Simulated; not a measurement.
TlI:

```
Tl I
1.0
     4.19800    0.00000    0.00000
     0.00000    4.19800    0.00000
     0.00000    0.00000    4.19800
Tl I
1 1
Direct
  0.00000 0.00000 0.00000
  0.50000 0.50000 0.50000
```

Base run:

```yaml
Program: an electronic-structure code
Functional: HSE06
Potentials_or_basis: all-electron PAW datasets made for the crystal
Cutoff: 290 eV
Density_cutoff: 1160 eV
k_mesh: 4 × 4 × 4
Occupations: fermi-dirac, width 0.05 eV
Spin: no spin polarisation
```

Its results: band gap on the k mesh 2.25 eV, indirect (least direct gap 2.59 eV).

Question: The run is repeated on the same cell with these changes: functional from HSE06 to PBE0. What comes out?

Answer: Band gap on the k mesh 2.88 eV, indirect (least direct gap 3.21 eV).

Caveats: spin-orbit coupling is left out, which as a rule narrows the gap of such compounds by several tenths of an eV.

A k mesh can miss the band edges.

Not every run made on this cell is shown here.

Wall times with 2 atoms in the input: HSE06 single point, 2.2 min; PBE0 single point, 3.3 min. They ran on one thread of AMD EPYC 7R43 (Zen 3). The times give a sense of scale, and aren't a controlled comparison. The hosts were shared, so the times are rough. The program was a development build.
